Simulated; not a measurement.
Ti: what a missing neighbour costs

Level of theory: DFT PBE, scalar-relativistic, plane waves, PAW.

Cutoff 420 eV, Γ-centred meshes of like density (1×1×12 for the 4-atom cell), Gaussian smearing of 0.05 eV, energies at zero smearing and 0 K, each start's symmetry kept, no spin polarisation.

Bulk Ti (P6_3/mmc) has 12 nearest neighbours at 2.88 Å and a cohesive energy of 5.28 eV against the spin-polarised free atom. These structures stand in vacuum and were relaxed; neighbours count within 1.1 bulk bonds.

```json
{"start": "[001] wire, 4 host atoms a period", "atoms × neighbours": "3×4, 1×6", "mean bond (Å)": "2.57", "energy over bulk (eV/atom)": "2.06"}
{"start": "[001] wire, 10 host atoms a period", "atoms × neighbours": "6×5, 3×8, 1×12", "mean bond (Å)": "2.72", "energy over bulk (eV/atom)": "1.44"}
```

Question: Compare two estimates without free parameters: bonds of fixed strength, and a band energy that grows as the square root of coordination.

Answer: With fixed bonds an atom with z neighbours loses E_coh(1 − z/12); in the second-moment picture the band narrows as √z and it loses E_coh(1 − √(z/12)). Averaged over the atoms, in eV:
| start | fixed bonds | square root | computed |
| --- | --- | --- | --- |
| [001] wire, 4 host atoms a period | 3.30 | 2.06 | 2.06 |
| [001] wire, 10 host atoms a period | 2.38 | 1.41 | 1.44 |

The rms misses are 1.10 and 0.02 eV. Fixed bonds overshoot every row: the bonds that remain grow stronger when neighbours are missing, which the square root overdoes here, though it misses by less, and the bonds shorten by up to 11 %. What is left over reflects bond lengths, electronic shells, hybridisation and moments, which neither estimate holds.

Each run keeps its start's symmetry and one magnetic start, so lower states can exist.

Cost: 2 runs of about 67 core-minutes in all, on AMD EPYC 7571 (shared hosts).

The thicker wire lies closer to the bulk in energy because a larger share of its atoms is well coordinated, yet both wires keep far more of their cohesion than a count of bonds would suggest. This is typical of a transition metal with a partly filled d band: cohesion follows the band width, so neighbours share the same bonding electrons and each remaining bond strengthens as others are lost. The shortening fits this picture, since pairwise repulsion falls faster with coordination than the band energy does.

The near-exact match of the square root, 2.06 eV for the thinner wire, is probably helped by cancellation. The estimate scales the whole cohesive energy, which also contains repulsion and the exchange energy of the open-shell atom, and neither follows the band width. Narrower d bands at low coordination also favour magnetism, and any spin-polarised state more stable than those computed would reduce the cost of the missing neighbours. The two wires therefore support saturable metallic bonding over fixed bonds, but not the square root as a quantitative law for titanium.
